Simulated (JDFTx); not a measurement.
# AlP (F-43m) in JDFTx: reference runs

Reference runs on AlP: the cell as given and a disturbed copy.

Everything below comes from runs of JDFTx 1.7.0 (patched build). Logs are shortened: lines on timing, memory, paths and dates and some standing lists are left out, and cuts for length are marked. The log counts tension as positive stress, the text compression.

**Experimental background.**

From a printed reference work, data compilation, for a bulk crystal of AlP at 4.2 K: band gap 2.505 eV (indirect).

The runs below are set against these values where they give the same quantity.

**1. The crystal as given**

Symmetry: F-43m, No. 216, cubic system. The conventional cell has a = 5.451 Å, b = 5.451 Å, c = 5.451 Å, α = 90.00°, β = 90.00°, γ = 90.00°. Around P (site symmetry -43m) lie 4 Al at 2.36 Å. Around Al (site symmetry -43m) lie 4 P at 2.36 Å.

**2. Single point, PBE**

AlP.in reads:

```
lattice \
    0.0000000000     5.1504485527     5.1504485527 \
    5.1504485527     0.0000000000     5.1504485527 \
    5.1504485527     5.1504485527     0.0000000000
coords-type Lattice
ion P      0.7500000000     0.7500000000     0.7500000000 1
ion Al     0.0000000000     0.0000000000     0.0000000000 1

ion-species pseudo/P.upf
ion-species pseudo/Al.upf
elec-cutoff 22
elec-ex-corr gga-PBE
kpoint-folding 8 8 8
elec-smearing Fermi 0.0018374661
elec-n-bands 9
electronic-SCF nIterations 100 energyDiffThreshold 1e-08
electronic-minimize nIterations 30 energyDiffThreshold 1e-7
converge-empty-states yes
forces-output-coords Cartesian

dump-name run.$VAR
dump End Ecomponents EigStats BandEigs Kpoints Forces Stress
```

Potentials or basis: PseudoDojo-SR-PBE-0.5-standard.

Command:

```sh
$ jdftx -c 1 -i AlP.in -o AlP.out
```

Output:

```text
*************** JDFTx 1.7.0 (patched build) ***************

Input parsed successfully to the following command list (including defaults):
[... the input with its defaults ...]

---------- Setting up symmetries ----------

Found 48 point-group symmetries of the bravais lattice
Found 24 space-group symmetries with basis
Applied RMS atom displacement 0 bohrs to make symmetries exact.

---------- Initializing the Grid ----------
R =
[            0      5.15045      5.15045  ]
[      5.15045            0      5.15045  ]
[      5.15045      5.15045            0  ]
unit cell volume = 273.253
G =
[  -0.609965   0.609965   0.609965  ]
[   0.609965  -0.609965   0.609965  ]
[   0.609965   0.609965  -0.609965  ]
Minimum fftbox size, Smin = [  32  32  32  ]
Chosen fftbox size, S = [  32  32  32  ]

---------- Exchange Correlation functional ----------
Initalized PBE GGA exchange.
Initalized PBE GGA correlation.

---------- Setting up pseudopotentials ----------
Width of ionic core gaussian charges (only for fluid interactions / plotting) set to 0

Reading pseudopotential file 'pseudo/P.upf':
  'P' pseudopotential, 'PBE' functional
  Generated using ONCVPSP code by D. R. Hamann
  5 valence electrons, 2 orbitals, 6 projectors, 1001 radial grid points, with lMax = 2
    3S    l: 0   occupation:  2.0   eigenvalue: -0.513364
    3P    l: 1   occupation:  3.0   eigenvalue: -0.202372
  Core radius for overlap checks: 1.66 bohrs.

Reading pseudopotential file 'pseudo/Al.upf':
  'Al' pseudopotential, 'PBE' functional
  Generated using ONCVPSP code by D. R. Hamann
  3 valence electrons, 2 orbitals, 6 projectors, 1001 radial grid points, with lMax = 2
    3S    l: 0   occupation:  2.0   eigenvalue: -0.284914
    3P    l: 1   occupation:  1.0   eigenvalue: -0.099668
  Core radius for overlap checks: 1.74 bohrs.

Initialized 2 species with 2 total atoms.

Folded 1 k-points by 8x8x8 to 512 k-points.

---------- Setting up k-points, bands, fillings ----------
Adding inversion symmetry to k-mesh for non-inversion-symmetric unit cell.
Reduced to 29 k-points under symmetry.
Computing the number of bands and number of electrons
Calculating initial fillings.
nElectrons:   8.000000   nBands: 9   nStates: 29

----- Setting up reduced wavefunction bases (one per k-point) -----
average nbasis = 1347.396 , ideal nbasis = 1346.769

---------- Setting up ewald sum ----------
Optimum gaussian width for ewald sums = 2.339245 bohr.
Real space sum over 1331 unit cells with max indices [  5  5  5  ]
Reciprocal space sum over 2197 terms with max indices [  6  6  6  ]

---------- Allocating electronic variables ----------
Initializing wave functions:  linear combination of atomic orbitals
Note: number of bands (9) exceeds available atomic orbitals (8)
P pseudo-atom occupations:   s ( 2 )  p ( 3 )
Al pseudo-atom occupations:   s ( 2 )  p ( 1 )
	FillingsUpdate:  mu: +0.264047478  nElectrons: 8.000000
LCAOMinimize: Iter:   0  F: -8.6764201098728755  |grad|_K:  4.509e-03  alpha:  1.000e+00
	FillingsUpdate:  mu: +0.252823589  nElectrons: 8.000000
LCAOMinimize: Iter:   1  F: -8.6892709394500347  |grad|_K:  9.890e-05  alpha:  5.132e-01  linmin: -6.279e-01  cgtest:  9.475e-01
LCAOMinimize: Encountered beta<0, resetting CG.
[... 4 lines of inner loops ...]
LCAOMinimize: Encountered beta<0, resetting CG.
	FillingsUpdate:  mu: +0.252787513  nElectrons: 8.000000
LCAOMinimize: Iter:   4  F: -8.6892771034313725  |grad|_K:  1.629e-08  alpha:  5.590e-01  linmin: -1.281e-05  cgtest:  2.347e-05
LCAOMinimize: Converged (|Delta F|<1.000000e-06 for 2 iters).

-------- Electronic minimization -----------
Will mix electronic density at each iteration.
	FillingsUpdate:  mu: +0.252787513  nElectrons: 8.000000
	FillingsUpdate:  mu: +0.212516773  nElectrons: 8.000000
SCF: Cycle:  0   F: -8.742845916700624   dF: -5.357e-02   |Residual|: 5.558e-02   |deigs|: 1.276e-01
	FillingsUpdate:  mu: +0.212273064  nElectrons: 8.000000
SCF: Cycle:  1   F: -8.744300000455173   dF: -1.454e-03   |Residual|: 3.226e-02   |deigs|: 1.063e-02
	FillingsUpdate:  mu: +0.214847008  nElectrons: 8.000000
SCF: Cycle:  2   F: -8.744563219137168   dF: -2.632e-04   |Residual|: 4.633e-03   |deigs|: 4.476e-03
	FillingsUpdate:  mu: +0.215175978  nElectrons: 8.000000
SCF: Cycle:  3   F: -8.744583435604664   dF: -2.022e-05   |Residual|: 2.276e-03   |deigs|: 1.229e-03
	FillingsUpdate:  mu: +0.215738446  nElectrons: 8.000000
SCF: Cycle:  4   F: -8.744586338368808   dF: -2.903e-06   |Residual|: 8.277e-04   |deigs|: 5.795e-04
	FillingsUpdate:  mu: +0.215797327  nElectrons: 8.000000
SCF: Cycle:  5   F: -8.744586819026365   dF: -4.807e-07   |Residual|: 1.155e-04   |deigs|: 2.703e-04
	FillingsUpdate:  mu: +0.215802523  nElectrons: 8.000000
SCF: Cycle:  6   F: -8.744586910982690   dF: -9.196e-08   |Residual|: 5.333e-05   |deigs|: 2.481e-04
	FillingsUpdate:  mu: +0.215799850  nElectrons: 8.000000
SCF: Cycle:  7   F: -8.744586952529723   dF: -4.155e-08   |Residual|: 3.015e-05   |deigs|: 2.545e-04
	FillingsUpdate:  mu: +0.215802320  nElectrons: 8.000000
SCF: Cycle:  8   F: -8.744586962641238   dF: -1.011e-08   |Residual|: 5.292e-06   |deigs|: 2.510e-04
	FillingsUpdate:  mu: +0.215802346  nElectrons: 8.000000
SCF: Cycle:  9   F: -8.744586967917749   dF: -5.277e-09   |Residual|: 3.268e-06   |deigs|: 2.939e-04
	FillingsUpdate:  mu: +0.215802553  nElectrons: 8.000000
SCF: Cycle: 10   F: -8.744586969215195   dF: -1.297e-09   |Residual|: 6.226e-07   |deigs|: 3.249e-04
SCF: Converged (|Delta E|<1.000000e-08 for 2 iters).

Setting wave functions to eigenvectors of Hamiltonian
Converging empty states (this may take a while):
EmptyStates: None of the convergence criteria satisfied.
|deigs|: 2.176e-03

# Stress tensor in Cartesian coordinates [Eh/a0^3]:
[ -9.07623e-05            0            0  ]
[            0 -9.07623e-05            0  ]
[            0            0 -9.07623e-05  ]

# Ionic positions in lattice coordinates:
ion P   0.750000000000000   0.750000000000000   0.750000000000000 1
ion Al   0.000000000000000   0.000000000000000   0.000000000000000 1

# Forces in Cartesian coordinates:
force P  -0.000000000000000  -0.000000000000000   0.000000000000000 1
force Al  -0.000000000000000   0.000000000000000  -0.000000000000000 1

# Energy components:
   Eewald =       -8.7343552595229070
       EH =        0.9188922428382053
     Eloc =       -3.1292858063210947
      Enl =        1.4087424531423032
      Exc =       -3.1534043601529063
 Exc_core =        0.5438131849021290
       KE =        3.4010105760417564
-------------------------------------
     Etot =       -8.7445869690725146
       TS =        0.0000000001426808
-------------------------------------
        F =       -8.7445869692151952

IonicMinimize: Iter:   0  F: -8.744586969215195  |grad|_K:       -nan
IonicMinimize: None of the convergence criteria satisfied after 0 iterations.

#--- Lowdin population analysis ---
# oxidation-state P -0.332
# oxidation-state Al +0.391

Dumping 'run.eigStats' ...
	eMin: -0.237325 at state 0 ( [ +0.000000 +0.000000 +0.000000 ] spin 0 )
	HOMO: +0.186657 at state 0 ( [ +0.000000 +0.000000 +0.000000 ] spin 0 )
	mu  : +0.215803
	LUMO: +0.244213 at state 20 ( [ +0.000000 +0.500000 +0.500000 ] spin 0 )
	eMax: +0.631162 at state 20 ( [ +0.000000 +0.500000 +0.500000 ] spin 0 )
	HOMO-LUMO gap: +0.057556
	Optical gap  : +0.122236 at state 0 ( [ +0.000000 +0.000000 +0.000000 ] spin 0 )
WARNING: the last solve of the electrons (or of bands or displaced states from it) ended unconverged.
Done!
[note: mu as printed may lie anywhere between the filled and the empty levels]
```

It used 13 s of CPU time on 1 thread of Intel(R) Xeon(R) Platinum 8488C (Sapphire Rapids), on a shared host, which was overloaded at the time.

What came out:

```
Free energy            : -237.9523 eV
Pressure               : 2.7 GPa
Band gap on the k mesh : 1.57 eV, indirect (least direct gap 3.33 eV)
Loewdin charges        : P -0.33; Al +0.39 e
```

Levels at points of the mesh, in eV from the valence-band top:
| k point | band 2 | band 3 | band 4 | band 5 | band 6 |
| --- | --- | --- | --- | --- | --- |
| (0.00, 0.00, 0.00) | 0.00 | 0.00 | 0.00 | 3.33 | 4.57 |
| (0.00, 0.00, 0.50) | -5.55 | -0.77 | -0.77 | 2.83 | 4.82 |
| (0.00, 0.50, 0.50) | -5.32 | -2.11 | -2.11 | 1.57 | 2.47 |

Caveat: the empty levels aren't tightly converged.

**3. Single point, PBE (atoms moved at random, drawn with an rms of 0.05 Å)**

Edit AlP.in of step 2 so:

```diff
@@ -5,4 +5,4 @@
 coords-type Lattice
-ion P      0.7500000000     0.7500000000     0.7500000000 1
-ion Al     0.0000000000     0.0000000000     0.0000000000 1
+ion P      0.7675500000     0.7486220000     0.7309210000 1
+ion Al     0.0038790000    -0.0087620000    -0.0015100000 1
 
@@ -21,2 +21,2 @@
 dump-name run.$VAR
-dump End Ecomponents EigStats BandEigs Kpoints Forces Stress
+dump End Ecomponents EigStats BandEigs Kpoints Forces Stress ElecDensity Dtot KEdensity
```

Potentials or basis: PseudoDojo-SR-PBE-0.5-standard.

Command:

```sh
$ jdftx -c 1 -i AlP.in -o AlP.out
```

It used 100 s of CPU time on 1 thread of Intel(R) Xeon(R) Platinum 8488C (Sapphire Rapids), on a shared host, which was overloaded at the time.

It converged, with:

```
Free energy            : -237.9299 eV
Pressure               : 2.8 GPa
Largest force          : 0.704 eV/Å
Band gap on the k mesh : 1.39 eV, indirect (least direct gap 3.16 eV)
Loewdin charges        : P -0.33; Al +0.39 e
```

Forces on the atoms (eV/Å):
```
P    0.312  0.163 -0.609
Al  -0.312 -0.163  0.609
```

Stress tensor (GPa, compression positive):
```
 2.86  2.08 -0.52
 2.08  2.90 -1.05
-0.52 -1.05  2.71
```

Levels at points of the mesh, in eV from the valence-band top:
| k point | band 2 | band 3 | band 4 | band 5 | band 6 |
| --- | --- | --- | --- | --- | --- |
| (0.00, 0.00, 0.00) | -0.35 | -0.14 | 0.00 | 3.16 | 4.35 |
| (0.00, 0.00, 0.50) | -5.85 | -0.95 | -0.81 | 2.71 | 4.64 |
| (0.00, 0.50, 0.00) | -5.65 | -1.08 | -0.81 | 2.65 | 4.47 |
| (0.00, 0.50, 0.50) | -5.49 | -2.31 | -2.23 | 1.40 | 2.31 |
| (0.50, 0.00, 0.00) | -5.61 | -1.08 | -0.86 | 2.63 | 4.48 |
| (0.50, 0.00, 0.50) | -5.49 | -2.28 | -2.26 | 1.40 | 2.30 |
| (0.50, 0.50, 0.00) | -5.48 | -2.36 | -2.19 | 1.39 | 2.32 |
| (0.50, 0.50, 0.50) | -5.74 | -1.05 | -0.78 | 2.67 | 4.50 |

Caveat: forces may be off by hundredths of an eV/Å; the empty levels aren't tightly converged. A k mesh can miss the band edges.

**4. How close it comes**

Step 2. Measured gap of AlP: 2.505 eV (indirect; 4.2 K; a printed reference work, data compilation). This calculation gives 1.57 eV (-0.94 eV). The value is that of PBE on a finite k mesh, which can miss the band edges, without temperature or zero-point motion. Semilocal functionals fall short of measured gaps as a rule.
